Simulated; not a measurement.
## LiHg: pressure and energy less free atoms against volume scale

Periodic Kohn-Sham DFT of a crystal at fixed atoms, scaled to volume_scale times the given cell; pressure positive in compression, energy less spherical unpolarised free atoms, largest_vzz the field gradient of largest size among the nuclei. The results are calculated, by an electronic-structure code.

The cell before it is scaled or strained (space group Pm-3m, No. 221):
```
LiHg
1.0
      3.2870     0.0000     0.0000
      0.0000     3.2870     0.0000
      0.0000     0.0000     3.2870
Li Hg
1 1
Direct
  0.00000 0.00000 0.00000
  0.50000 0.50000 0.50000
```

Settings of every row: method all-electron LAPW; functional PBE; relativity scalar; k mesh 12x12x12; filling fermi-dirac; smearing width 0.05 eV; basis error target 0.25 meV/atom; nucleus gaussian.

Atom start moment: 0 on all atoms.

Limits: no spin-orbit coupling on heavy atoms.

```csv
row,volume scale,V (Å³/atom),pressure (GPa),energy less free atoms (eV/atom)
1,0.95,16.869,4.035,-1.4023
2,0.975,17.313,2.769,-1.4117
3,1,17.757,1.674,-1.4178
4,1.025,18.201,?,?
5,1.05,18.645,-0.074,-1.422
```

Question: what pressure and energy less free atoms should row 4 give?

Worked fit of pressure. Take u = (V_r/V)^(2/3) − 1 with V_r = 17.535 Å³ an atom, which is twice the finite (Eulerian) strain; such expansions in the strain, on which the Birch-Murnaghan equation of state is built, carry the rest volume and the bulk modulus. The shown rows have u = 0.02615, 0.00853, -0.00835, -0.04009. Least squares give pressure = 2.2013 + 64.844 × u + 201.79 × u² GPa; a straight line predicts inner rows, each left out in turn, worse (root mean square 0.14 against 0.00021 GPa). All shown rows lie on it to the printed digit. The pressure vanishes at u = -0.0386, or V = 18.6 Å³ an atom, and there the bulk modulus at fixed shape and fractions is B = −V dP/dV = (2/3)(1 + u) dP/du = 31.6 GPa. The withheld row has u = -0.02455, so the fit gives 2.2013 + 64.844 × (-0.02455) + 201.79 × (-0.02455)² = 0.731 GPa.

The calculation gave 0.731 GPa. The fit meets it to the printed digit.

Worked fit of energy less free atoms. Take u = (V_r/V)^(2/3) − 1 with V_r = 17.535 Å³ an atom, which is twice the finite (Eulerian) strain; such expansions in the strain, on which the Birch-Murnaghan equation of state is built, carry the rest volume and the bulk modulus. The shown rows have u = 0.02615, 0.00853, -0.00835, -0.04009. Least squares give energy less free atoms = −1.41512 + 0.3641 × u + 4.806 × u² eV/atom; a straight line predicts inner rows, each left out in turn, worse (root mean square 0.0033 against 7e-05 eV/atom). All shown rows lie on it to the printed digit. Its lowest point lies at u = -0.0379, or V = 18.58 Å³ an atom, and the curvature there gives the bulk modulus at fixed shape and fractions, B = (4/9)(1 + u)² E″(u)/V = 34.1 GPa. The withheld row has u = -0.02455, so the fit gives −1.41512 + 0.3641 × (-0.02455) + 4.806 × (-0.02455)² = -1.4212 eV/atom.

The calculation gave -1.4211 eV/atom. The fit lies 0.0001 eV/atom (0.51 % of the column's range) below it, one unit of the last digit.

Cost: 5 timed runs behind this (inputs of 2 atoms) needed 9.8 to 14 s of wall time each (median 11 s), on one thread of AMD EPYC 9R14 (Zen 4). Launch command: `dft run input.yaml --threads 1 --pin off --max-ram 2048MiB --backend cpu --events-out ev --progress --plain --runs-dir out`. The hosts were shared, so the times are rough. The program was a development build.
